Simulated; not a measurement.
## Defect calculation, host GaAs

These are results of an electronic-structure code, DFT PBEsol, scalar-relativistic, plane waves, PAW, not measurements. (420 eV cutoff, 3×3×3 k-mesh, Gaussian smearing of 0.02 eV, collinear spin in charge 0 alone)

Host crystal, relaxed:

```
Ga As
1.0
     0.00000    2.82898    2.82898
     2.82898    0.00000    2.82898
     2.82898    2.82898    0.00000
Ga As
1 1
Direct
  0.00000 0.00000 0.00000
  0.75000 0.75000 0.75000
```

Supercell of 32 atoms, rows in host cell vectors: -1 -1 3; -1 -1 -1; 3 -1 -1. Atoms relax at the host's cell from a start displaced at random by 0.06 Å near the defect, so other minima may exist. The cell is small, so energies carry finite-size errors of tenths of an eV. The host's Kohn–Sham gap is 0.43 eV. Atoms are taken from and returned to the elements' standard states. Charged cells are corrected for image charges with the computed static dielectric tensor (mean 16.2) and aligned with the host's potential at far atoms (alignment terms reach 0.01 eV; the program doubts the alignment in some charges, where it is up to 0.01 eV). No band-filling term is added, and the Fermi level counts from the host's valence band top.

Starting moments were lost in some runs.

The defect is a foreign atom on an As site at (0.750, 0.750, 0.750) of the host cell.

```json
{"charge": "+1", "E_f at the valence band top (eV)": "-0.52", "over the neutral state (eV)": "-0.95", "moment (μB)": "0.00", "largest move (Å)": "0.10", "atoms near the site": "4 Ga at 2.55 Å"}
{"charge": "0", "E_f at the valence band top (eV)": "0.43", "over the neutral state (eV)": "0.00", "moment (μB)": "0.00", "largest move (Å)": "0.10", "atoms near the site": "1 Ga at 2.54 Å, 3 Ga at 2.55 Å"}
```

Among the charges computed the stable one is +1 at the valence band top and stays so across the gap. In charge 0 the extra carrier would gain by moving to a band edge of the host, so it isn't bound in the gap. In charge 0 the cell has partly filled bands: a level of the defect may be part filled, the carrier may sit in the host's bands, or levels may cross between the k points, so transitions that involve it are doubtful.

Task: Which element is it? Judge by the nearest distance in charge 0 and covalent radii.
A. Se
B. Zr
C. O
D. K
E. Nb

Result: A. The nearest neighbour is Ga at 2.54 Å, and the summed covalent radii with Ga are 3.25 Å for K, 2.86 Å for Nb, 1.88 Å for O, 2.42 Å for Se, 2.97 Å for Zr, so Se fits best. Bonds can miss such sums by a tenth of an ångström or more.

Cost: 3 runs of about 100 core-minutes in all, on Intel Xeon Platinum 8259CL (Skylake/Cascade Lake) (shared hosts).